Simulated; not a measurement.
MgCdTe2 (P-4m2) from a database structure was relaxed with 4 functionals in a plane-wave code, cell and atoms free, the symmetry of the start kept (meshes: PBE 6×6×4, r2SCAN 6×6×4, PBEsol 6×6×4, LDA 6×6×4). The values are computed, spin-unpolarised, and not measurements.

The r2SCAN result:
```cif
data_structure
_symmetry_space_group_name_H-M 'P-4m2'
_symmetry_Int_Tables_number 115
_cell_length_a 4.6130
_cell_length_b 4.6130
_cell_length_c 6.4856
_cell_angle_alpha 90.000
_cell_angle_beta 90.000
_cell_angle_gamma 90.000
_cell_volume 138.01
loop_
_atom_site_label
_atom_site_type_symbol
_atom_site_symmetry_multiplicity
_atom_site_Wyckoff_symbol
_atom_site_fract_x
_atom_site_fract_y
_atom_site_fract_z
_atom_site_occupancy
Mg1 Mg 1 c 0.50000 0.50000 0.50000 1
Cd1 Cd 1 a 0.00000 0.00000 0.00000 1
Te1 Te 2 g 0.00000 0.50000 0.25570 1
```

It is tetragonal, P-4m2 (No. 115); conventional cell a = 4.613 Å, c = 6.486 Å, 34.50 Å³ an atom. Mg is surrounded by 4 Te at 2.80 Å; Cd is surrounded by 4 Te at 2.84 Å; Te is surrounded by 2 Mg at 2.80 Å and 2 Cd at 2.84 Å.

Question: Order the functionals by the relaxed volume, smallest first.
A. LDA
B. PBEsol
C. PBE
D. r2SCAN

Answer: A (32.59 Å³/atom), B (33.76 Å³/atom), D (34.50 Å³/atom), C (35.34 Å³/atom).

Question: What lattice does PBEsol give?

Answer: a = 4.580 Å, c = 6.436 Å; the volume differs by -2.2 % from r2SCAN's. Mg is surrounded by 4 Te at 2.79 Å; Cd is surrounded by 4 Te at 2.81 Å; Te is surrounded by 2 Mg at 2.79 Å and 2 Cd at 2.81 Å.

Question: How does the cell change with LDA?

Answer: a = 4.527 Å, c = 6.359 Å; the volume differs by -5.6 % from r2SCAN's. Around Mg lie 4 Te at 2.75 Å; around Cd lie 4 Te at 2.78 Å; around Te lie 2 Mg at 2.75 Å and 2 Cd at 2.78 Å.

Question: Held at the r2SCAN cell, what mean stress do LDA and PBE find, and does its sign point to their own minimum?

Answer: Yes. LDA -2.16 GPa, and its relaxed volume is -5.6 % from r2SCAN's; PBE +0.87 GPa, and its relaxed volume is +2.4 % from r2SCAN's. Compression counts positive, so a positive stress asks for a larger cell.

Wall times with 4 atoms in the input: LDA single point, 3.8 s; PBE band structure, 7.5 s; PBEsol relaxation, 14 s; LDA relaxation, 15 s; PBE relaxation, 16 s; r2SCAN relaxation, 27 s. They ran on 2 threads of Intel Xeon 6975P-C (Granite Rapids). Launch command: `dft run input.yaml --threads 2 --pin off --max-ram 2211MiB --backend cpu --events-out ev --progress --plain --runs-dir out`. Each time covers all that its run computed. The hosts were shared, so the times are rough. The program was a development build.
